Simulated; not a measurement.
## CsH under changes of volume

One of the cells (27.837 Å³/atom); the others are scaled copies at fixed shape and fractional positions:

```xyz
2
Lattice="3.8184 0.0000 0.0000 0.0000 3.8184 0.0000 0.0000 0.0000 3.8184" Properties=species:S:1:pos:R:3 pbc="T T T"
Cs    0.0000    0.0000    0.0000
H     1.9092    1.9092    1.9092
```

The cell comes from a database or a generator and needn't be the stable form of this composition.

| Item | Value |
| --- | --- |
| Program | unnamed code |
| Functional | PBE |
| Potentials or basis | built-in PAW |
| Cutoff | 420 eV (not typed: the program's choice for these potentials) |
| k mesh | 7 × 7 × 7 |
| Occupations | fermi-dirac, width 0.05 eV |
| Spin | no spin polarisation |

```csv
volume (Å³/atom),energy over the lowest point (meV/atom),pressure (GPa),gap on the mesh (eV)
26.166,9.17,1.3,3.20
26.723,5.28,1.0,3.19
27.280,?,?,?
27.837,0.80,0.4,3.07
28.393,0.00,0.1,3.02
28.950,0.04,-0.1,2.97
29.507,0.81,-0.3,2.92
```

Q: What does the run at 27.280 Å³/atom give?

A: Energy over the lowest point 2.53 meV/atom; pressure 0.6 GPa; gap on the mesh 3.13 eV.

Worked out: A Birch-Murnaghan fit of order 3 (a polynomial in V^(-2/3)) to the other rows has its minimum at 28.65 Å³/atom with B0 = V·E''(V) = 11.7 GPa and B' = 4.4. It gives 2.53 meV/atom at 27.280 Å³/atom, against the run's 2.53, and -dE/dV = 0.6 GPa, against 0.6. A parabola through the other rows of the gap, of slope -2.29 eV per unit of ln V there, gives 3.12 eV, against the run's 3.13.

Energies are extrapolated to zero smearing.

Caveats: odd divisions of the mesh miss points on the zone boundary, where band edges often lie, so the gap on the mesh can be too wide; spin-orbit coupling is left out, which moves the levels of the heavy elements.

A mesh can miss the band edges.

Cost: 7 timed runs behind this (PBE single point; inputs of 2 atoms) needed 0.82 to 1.2 s of wall time each (median 0.91 s), on one thread of Intel Xeon at 2.3 GHz. Launch command: `dft run input.yaml --threads 1 --pin off --max-ram 3584MiB --backend cpu --events-out ev --progress --plain --runs-dir out`. The hosts were shared, and the program was a development build.
